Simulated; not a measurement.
Computed with an electronic-structure code, DFT PBE, scalar-relativistic, plane waves, PAW.

Settings: cutoff 420 eV, Γ-centred mesh 9×9×4 on the computed 6-atom cell, Gaussian smearing of 0.02 eV; no spin polarisation.

Structure with the computed forces (eV/Å) in the last three columns:

```xyz
6
Lattice="4.2026 0.0000 0.0000 -2.1013 3.6395 0.0000 0.0000 0.0000 6.4134" Properties=species:S:1:pos:R:3:forces:R:3 pbc="T T T" pressure_GPa=1.95
Li    0.0000    0.0000    0.9998    0.0000    0.0000    0.0360
Li    0.0000    0.0000    4.2065    0.0000    0.0000    0.0360
Be    0.0000    2.4263   -0.0204    0.0000    0.0000    0.3880
Be    2.1013    1.2132    3.1863    0.0000    0.0000    0.3880
Sb    0.0000    2.4263    2.5480    0.0000    0.0000   -0.4240
Sb    2.1013    1.2132    5.7547    0.0000    0.0000   -0.4240
```

Stress tensor (GPa, compression positive):

```
-0.10  0.00  0.00
 0.00 -0.10  0.00
 0.00  0.00  6.04
```

 The smearing is narrow for a metal on this mesh.

Run time: the PBE single point behind this (6 atoms in its input) needed 9.4 s on one thread (processor not recorded). The program was a development build.
